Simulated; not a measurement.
**K₃BrO: excitons and shallow donors from band masses and screening**

Theory: DFT PBE, scalar-relativistic, plane waves, PAW.

Settings: cutoff 420 eV, Γ-centred mesh 6×6×6 on the computed 5-atom cell, Gaussian smearing of 0.02 eV; no spin polarisation.

Relaxed cell: Pm-3m, a = 5.273 Å, b = 5.273 Å, c = 5.273 Å, α = 90.00°, β = 90.00°, γ = 90.00°, 5 atoms in the primitive cell. Whether it is the stable form of this composition wasn't checked.

The calculation gives a Kohn–Sham gap of 0.90 eV, an electron mass of 0.356 mₑ and a hole mass of 1.26 mₑ (harmonic means over x, y, z and over the bands degenerate at each edge), and ε∞ = 3.21 (independent particles, mean of the diagonal).

Task: Estimate the binding energy and radius of a Wannier–Mott exciton and of a shallow donor, and say whether the hydrogenic model can hold.

Result: The reduced mass is μ = mₙmₕ/(mₙ + mₕ) = 0.277 mₑ, with mₙ and mₕ the band masses. With E_b = 13.606 eV × μ/ε² and a = 0.529 Å × ε/μ (μ in mₑ) the exciton has E_b = 365 meV and a = 6.1 Å. For a donor μ is the electron mass: 469 meV and 4.8 Å. The radius isn't large against the shortest lattice vector (5.27 Å), so the continuum picture is doubtful and the numbers are only a scale. In a polar crystal the ions screen too, so a state bound more weakly than an optical phonon feels the larger static constant, which lowers the energy and widens the orbit. The other way, the small Kohn–Sham gap and the missing local fields make ε∞ too large and the masses tend to be too light, which underbinds.

Time and hardware: 4 of the runs behind this (inputs of 5 atoms) took 6.9 to 62 s of wall time each, on one thread (processor not recorded). For example: PBE single point, 33 s. The program was a development build.
